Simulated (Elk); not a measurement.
**HgSe: equation of state with PBE**

HgSe:

```xyz
2
Lattice="0.0000 3.0390 3.0390 3.0390 0.0000 3.0390 3.0390 3.0390 0.0000" Properties=species:S:1:pos:R:3 pbc="T T T"
Hg    0.0000    0.0000    0.0000
Se    4.5585    4.5585    4.5585
```

- Program: Elk 11.2.3 (patched build)
- Task: equation of state
- Functional: PBE
- Potentials or basis: APW+lo
- rgkmax: 8
- k mesh: 8 × 8 × 8
- Occupations: fermi-dirac, width 0.05 eV
- Spin: no spin polarisation

```
Equilibrium volume : 30.63 Å³/atom (rough: see the caveat)
Bulk modulus       : 44 GPa (rough)
```

Energy against volume, from the lowest point:
| volume (Å³/atom) | energy (meV/atom) |
| --- | --- |
| 26.383 | 104.44 |
| 26.944 | 74.77 |
| 27.505 | 50.22 |
| 28.067 | 30.86 |
| 28.628 | 17.05 |
| 29.189 | 6.69 |
| 29.751 | 0.00 |

All runs of the series together: 2.4 min on 2 threads of AMD EPYC 9R45 (Zen 5), with other jobs on the host.

Caveat: the basis is too light for moduli; the minimum lies near or beyond the end of the volumes run. Spin-orbit coupling is left out, which matters for the levels of Hg.
